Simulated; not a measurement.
# CdAg: how the energy converges with the cutoff

CdAg, R-3m, a = 3.021 Å, c = 14.350 Å. The structure is a Materials Project entry; whether it is the stable form wasn't checked. The program: PBE, PAW, cutoff varied, Γ-centred 18×18×18 mesh on 2 atoms, Gaussian smearing 0.10 eV; no spin polarisation. Single points at one geometry, the cutoff alone changed; ΔE is the energy at zero smearing over the run at 600 eV (runs within 0.3 meV/atom of it are left out). The runs up to 350 eV lie under the cutoff recommended for these PAW datasets.

```
cutoff (eV)  ΔE (meV/atom)
        200       11814.74
        250        1413.97
        300         116.78
        350           6.28
        420              ?
```

Question: Assume ΔE falls exponentially with the cutoff, fit y = ln ΔE against x, the cutoff in eV, to the other rows, and predict the missing value.

Answer: y = 9.377, 7.254, 4.760, 1.837. Means x = 275.0, y = 5.8070; Σ(Δx)² = 12500, ΣΔxΔy = -627.9; the slope is their ratio. y = 19.62 − 0.05023 x, a factor of ten per 46 eV. At 420 eV this gives ΔE = 0.23 meV/atom. The run gave 1.91, a ratio of 0.12. Between neighbouring rows the decay runs from a factor of ten per 39 eV to one per 135 eV, so one exponential is only a rough guide. The fast fall gives way to a slow tail, so a fit to low cutoffs promises convergence too early.

Time and hardware: 7 of the runs behind this (PBE single point; inputs of 2 atoms) took 6.9 to 20 s of wall time each (median 11 s), on 2 threads (processor not recorded). The program was a development build.
